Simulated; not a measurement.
# LiC6 (P6/mmm): electronic heat capacity and spin susceptibility from the density of states

All numbers below come from DFT PBEsol, scalar-relativistic, plane waves, PAW.

Plane waves to 420 eV, a k mesh through Γ of 12×12×10 on the computed 7-atom cell and Gaussian smearing (0.10 eV); no spin polarisation.

Relaxed cell: P6/mmm, a = 4.309 Å, b = 4.309 Å, c = 3.660 Å, α = 90.00°, β = 90.00°, γ = 120.00°, 7 atoms in the primitive cell. Whether it is the stable form of this composition wasn't checked.

The density of states at the Fermi level is 1.110 states/eV in the cell of 7 atoms (1 formula unit; both spins, tetrahedra on a 18×18×15 mesh).

Q: What Sommerfeld coefficient and Pauli susceptibility does this give?

A: Per formula unit N(E_F) = 1.110 states/eV. γ = (π²/3) k_B² N(E_F) N_A = 2.357 mJ/(mol K²) per state/eV, so γ = 2.6 mJ/(mol K²), a mole of formula units. χ_P = μ_B² N(E_F) N_A = 3.23×10⁻⁵ emu/mol per state/eV gives 3.6×10⁻⁵ emu/mol. This is the bare band result: a measured γ of the same phase is as a rule larger by a factor 1 + λ from phonons and spin fluctuations, the spin part of χ is larger by the Stoner factor, and a measured χ also holds orbital and core terms. N(E_F) at one energy is sensitive to the mesh where the density of states has sharp peaks.

A run of the PBEsol single point behind this (7 atoms in its input) took 28 s on 2 threads of Arm Neoverse V2, with a peak memory of 0.53 GiB. The command was `dft run input.yaml --threads 2 --pin off --max-ram 5120MiB --backend cpu --events-out ev --progress --plain --runs-dir out`. The host was shared, so the time is rough. The program was a development build.
